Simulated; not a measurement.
MnSe: the effect of starting spin order

The system is MnSe.

```
Se Mn
1.0
     0.00000    2.91000    2.91000
     2.91000    0.00000    2.91000
     2.91000    2.91000    0.00000
Se Mn
1 1
Direct
  0.75000 0.75000 0.75000
  0.00000 0.00000 0.00000
```

Alike in all runs:

```yaml
Program: an electronic-structure code
Task: single point
Functional: PBEsol
Potentials_or_basis: built-in PAW
Cutoff: "420 eV (not typed: the program's choice for these potentials)"
k_mesh: 8 × 8 × 8
Occupations: fermi-dirac, width 0.05 eV
```

| starting spin order | spin | starting moments | energy over the lowest run (meV/atom) | final net moment (μB) | final largest site moment (μB) |
| --- | --- | --- | --- | --- | --- |
| spin off | no spin polarisation | - | ? | ? | ? |
| fm | collinear spin, ferromagnetic start | [0.0, 4.0] μB | 0.0 | 4.87 | 4.18 |
| random | collinear spin, random start | [0.0, 0.34] μB | 0.0 | 4.87 | 4.18 |
| ferromagnetic start, larger moments | collinear spin, ferromagnetic start | [0.0, 5.5] μB | 0.0 | 4.87 | 4.18 |

Problem. What does the run with starting spin order spin off give?

Solution. Energy over the lowest run 836.7 meV/atom; final net moment 0.00 μB; final largest site moment 0.00 μB.

Caveats: a cell with one magnetic atom can't hold antiferromagnetic order, which such compounds often take (some runs).

Cost: 4 timed runs behind this (PBEsol single point; inputs of 2 atoms) needed 2.9 to 8.1 s of wall time each, on 2 threads of Arm Neoverse N1. Launch command: `dft run input.yaml --threads 2 --pin off --max-ram 5632MiB --backend cpu --events-out ev --progress --plain --runs-dir out`. The hosts were shared, so the times are rough. The program was a development build.
